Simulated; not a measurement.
# InS: properties at the relaxed cell

The task here is to estimate one member of a computed series from the others.

Program: an electronic-structure code. Level of theory: DFT PBE, scalar-relativistic, plane waves, PAW. These are calculated values, not measurements.

## Starting point

The structure is orthorhombic, space group Pnnm (No. 58). The conventional cell has a = 4.860 Å, b = 10.697 Å, c = 4.000 Å, α = 90.00°, β = 90.00°, γ = 90.00°. In (site symmetry m) has 3 S at 2.55 to 2.58 Å and 1 In at 2.83 Å as nearest neighbours. Around S (site symmetry m) lie 3 In at 2.55 to 2.58 Å.

As a file:

```xyz
8
Lattice="4.8599 0.0000 0.0000 0.0000 10.6970 0.0000 0.0000 0.0000 4.0002" Properties=species:S:1:pos:R:3 pbc="T T T"
In    0.5902    1.2884    0.0000
In    4.2698    9.4086    0.0000
In    3.0202    4.0601    2.0001
In    1.8398    6.6369    2.0001
S     4.6025    3.6881    0.0000
S     0.2575    7.0089    0.0000
S     2.1725    1.6604    2.0001
S     2.6875    9.0366    2.0001
```

This cell was relaxed beforehand with the same method: volume 25.99 Å³/atom, gap on the mesh 1.47 eV.

The first run:

input.yaml

```yaml
crystal:
  lattice:
    - [4.8599440055, 0.0, 0.0]
    - [0.0, 10.6969930973, 0.0]
    - [0.0, 0.0, 4.0002161003]
  atoms:
    - { symbol: In, position: [0.1214403443, 0.1204410914, 0.0] }
    - { symbol: In, position: [0.8785596557, 0.8795589086, 0.0] }
    - { symbol: In, position: [0.6214403443, 0.3795589086, 0.5] }
    - { symbol: In, position: [0.3785596557, 0.6204410914, 0.5] }
    - { symbol: S, position: [0.9470180376, 0.3447777771, 0.0] }
    - { symbol: S, position: [0.0529819624, 0.6552222229, 0.0] }
    - { symbol: S, position: [0.4470180376, 0.1552222229, 0.5] }
    - { symbol: S, position: [0.5529819624, 0.8447777771, 0.5] }
basis:
  ecutwfc: 420
kpoints:
  mp_grid: { grid: [6, 4, 8] }
hamiltonian:
  xc: pbesol
scf:
  occupations: { method: gaussian, width: 0.02 }
output:
  forces: true
  stress: true
  eigenvalues: true
  write_density: true
  write_potential: true
  elf: true
  volumetric_format: npy
relax:
  adjacent_minimum: "off"
  f_tol: 0.005
  max_steps: 50
  cell: { stress_tol: 0.05 }
```

Launch:

```
dft run input.yaml --threads 4 --pin off --max-ram 10240MiB --backend cpu --events-out ev --progress --plain --runs-dir out
```

Steps of the session up to this table: Relaxing with PBEsol; Relaxing with PBE+D3(BJ); The cell under LDA.

One table of the session follows, with a row left open; its other results are not shown here.

It belongs to the step «Relaxed cells side by side». 

```
functional  a (Å)   b (Å)  c (Å)  volume (Å³/atom)  gap on the mesh (eV)
       PBE  4.860  10.697  4.000             25.99                  1.47
    PBEsol  4.387  10.674  3.949             23.12                  0.89
PBE+D3(BJ)  4.359  10.772  3.969             23.30                  0.86
       LDA      ?       ?      ?                 ?                     ?
```

Q: Estimate the row for LDA from the others.

**Answer.** a (Å): 4.271; b (Å): 10.603; c (Å): 3.918; volume (Å³/atom): 22.18; gap on the mesh (eV): 0.73. In the column «a (Å)» it is the lowest.

Wall times with 8 atoms in the input, where recorded: PBE cell relaxation, 22 s; LDA cell relaxation, 71 s; PBE+D3(BJ) cell relaxation, 87 s; PBEsol cell relaxation, 95 s. They ran on 4 threads of AMD EPYC 7R13 (Zen 3). The times give a sense of scale, and aren't a controlled comparison. The hosts were shared, and the program was a development build.
